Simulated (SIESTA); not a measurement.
The system is HfS2.

```xyz
3
Lattice="3.6397 0.0000 0.0000 -1.8198 3.1520 0.0000 0.0000 0.0000 6.0556" Properties=species:S:1:pos:R:3 pbc="T T T"
Hf    0.0000    0.0000    0.0000
S     0.0000    2.1014    1.4294
S     1.8198    1.0507    4.6262
```

The cell is a database's computed one.

Base run:

| Item | Value |
| --- | --- |
| Program | SIESTA 5.4.2 |
| Functional | vdW-DF2 |
| Potentials or basis | PseudoDojo 0.4 standard (PBE files) |
| Basis | DZP (energy shift 0.002 Ry) |
| Grid cutoff | 800 Ry |
| Energy shift | 0.002 Ry |
| k mesh | 8 × 8 × 5 |
| Occupations | fermi-dirac, width 0.05 eV |
| Spin | no spin polarisation |

Its results: band gap on the k mesh 1.08 eV, indirect (least direct gap 1.79 eV); pressure 7.0 GPa; largest force 0.944 eV/Å.

The run is repeated on the same cell with these changes: functional from vdW-DF2 to PBEGcGxLO. What comes out?

Band gap on the k mesh 0.98 eV, indirect (least direct gap 1.73 eV); pressure -1.4 GPa; largest force 0.228 eV/Å.

Caveats: semicore shells carry a single zeta, which can move pressures by several GPa and volumes by a few percent; the potentials were made for another functional, which shifts forces and pressure; spin-orbit coupling is left out, which moves the levels of the heavy elements; the basis of atomic orbitals isn't converged, which shifts pressures, moduli and gaps.

Wall time of the runs with 3 atoms in the input: PBEGcGxLO band structure, 53 s on one thread of Arm Neoverse V1; vdW-DF2 band structure, 72 s on one thread of Arm Neoverse V2. Launch command of the longer: `siesta < HfS2.fdf > HfS2.out 2>&1`. This isn't a like-for-like benchmark. The hosts were shared, so the times are rough.
